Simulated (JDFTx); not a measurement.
## CaC2 under changes of volume

One of the cells (15.974 Å³/atom); the others are scaled copies at fixed shape and fractional positions:

```xyz
3
Lattice="-1.9343 1.9343 3.2021 1.9343 -1.9343 3.2021 1.9343 1.9343 -3.2021" Properties=species:S:1:pos:R:3 pbc="T T T"
Ca    0.0000    0.0000    0.0000
C     0.0000    0.0000    2.5752
C     0.0000    0.0000    3.8290
```

The cell comes from a database or a generator and needn't be the stable form of this composition.

- Program: JDFTx 1.7.0 (patched build)
- Functional: PBEsol
- Potentials or basis: PseudoDojo-SR-PBEsol-0.4.1-standard with smoothed tails
- Cutoff: 1116 eV
- Density cutoff: 8925 eV
- k mesh: 10 × 10 × 10
- Occupations: fermi-dirac, width 0.05 eV
- Spin: no spin polarisation

```csv
volume (Å³/atom),energy over the lowest point (meV/atom),pressure (GPa),gap on the mesh (eV),largest force (eV/Å)
15.016,11.86,5.2,1.07,2.698
15.335,3.69,2.9,1.12,2.011
15.655,0.00,0.7,1.16,1.365
15.974,0.38,-1.2,1.21,0.757
16.294,4.46,-3.0,1.24,0.186
16.613,11.88,-4.6,1.28,0.351
16.933,?,?,?,?
```

Task: What does the run at 16.933 Å³/atom give?

Result: Energy over the lowest point 22.35 meV/atom; pressure -6.0 GPa; gap on the mesh 1.31 eV; largest force 0.857 eV/Å.

Worked out: A Birch-Murnaghan fit of order 3 (a polynomial in V^(-2/3)) to the other rows has its minimum at 15.78 Å³/atom with B0 = V·E''(V) = 97 GPa and B' = 3.8 at fixed shape and positions, which overstates the stiffness. It gives 22.37 meV/atom at 16.933 Å³/atom, against the run's 22.35, and -dE/dV = -6.0 GPa, against -6.0. A straight line through the other rows of the gap, of slope 2.06 eV per unit of ln V, extrapolates to 1.32 eV, against the run's 1.31.

Energies are extrapolated to zero smearing.

Caveats: forces of over 1 eV/Å show positions far from the minimum, so gaps and moduli don't describe the material at rest (some runs).

A mesh can miss the band edges.

Cost: 7 timed runs behind this (PBEsol equation of state; inputs of 3 atoms) needed 9.6 to 12 min of wall time each (median 10 min), on one thread of Arm Neoverse V1. Launch command: `jdftx -c 1 -i CaC2.in -o CaC2.out`. The hosts were shared, so the times are rough.
